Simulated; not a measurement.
Computed with DFT PBE, scalar-relativistic, plane waves, PAW. Settings: cutoff 420 eV, Γ-centred meshes no coarser than 0.19 Å⁻¹ for metals and 0.3 Å⁻¹ for insulators (2π included), Gaussian smearing.

All energies are static (0 K, no zero-point motion). Only the structures computed here compete, so a lower one can exist. The k mesh leaves about 4 meV/atom of noise in metals. Magnetic atoms first started from parallel or listed moments, and other orders weren't tried. The functional can misorder magnetic and non-magnetic phases.

4 distinct structures were compared, and only named types are asked about.

Task: Which is lower for TiBr₃, the TiAl3 (D0_22) or the A15 structure, and by how much?

Result: The TiAl3 (D0_22) structure, by 54 meV/atom. It takes 22.7 Å³/atom against 24.2.

Cost: 6 of the runs behind this (PBE cell relaxation) took 11 s to 3 min of wall time each (median 85 s), on 1 to 4 threads of various Arm Neoverse and Intel Xeon processors. Shared hosts; development build.
